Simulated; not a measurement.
The system is HfS.

```
Hf S
1.0
     3.38520    0.00000    0.00000
    -1.69260    2.93167    0.00000
     0.00000    0.00000    3.42924
Hf S
1 1
Direct
  0.00000 0.00000 0.00000
  0.66667 0.33333 0.50000
```

The cell comes from a database or a generator and needn't be the stable form of this composition.

```yaml
Program: an electronic-structure code
Task: single point
Functional: PBE
Potentials_or_basis: all-electron LAPW, scalar-relativistic
Cutoff: 241 eV (chosen from the basis error)
Basis_error_allowed: 0.001 eV/atom
k_mesh: 9 × 9 × 8
Occupations: fermi-dirac, width 0.05 eV
Spin: no spin polarisation
```

On this cell: pressure 2.3 GPa; largest force under 0.003 eV/Å; band gap on the k mesh none (metal or under the smearing width).

The same run follows on a disturbed copy (atoms moved at random, drawn with an rms of 0.05 Å):

```
Hf S
1.0
     3.38520    0.00000    0.00000
    -1.69260    2.93167    0.00000
     0.00000    0.00000    3.42924
Hf S
1 1
Direct
  0.99464 0.00236 0.00600
  0.66483 0.33717 0.51392
```

Q: What changes?

A: The energy (extrapolated to zero smearing) moves by +2.0 meV/atom; pressure 2.4 GPa; largest force 0.273 eV/Å; band gap on the k mesh none (metal or under the smearing width).

Forces in eV/Å, atoms in the order of the input:
```
Hf   0.093  0.043  0.253
S   -0.093 -0.043 -0.253
```

Stress tensor (GPa, compression positive):
```
 2.02 -0.23  0.05
-0.23  2.23  0.02
 0.05  0.02  2.89
```

Cost: of two timed runs behind this (PBE single point; inputs of 2 atoms), the shorter took 43 s of wall time and the longer 3.8 min, on one thread of Intel Xeon at 2.5 GHz (Skylake/Cascade Lake). Launch command: `dft run input.yaml --threads 1 --pin off --max-ram 3072MiB --backend cpu --events-out ev --progress --plain --runs-dir out`. The hosts were shared, and the program was a development build.
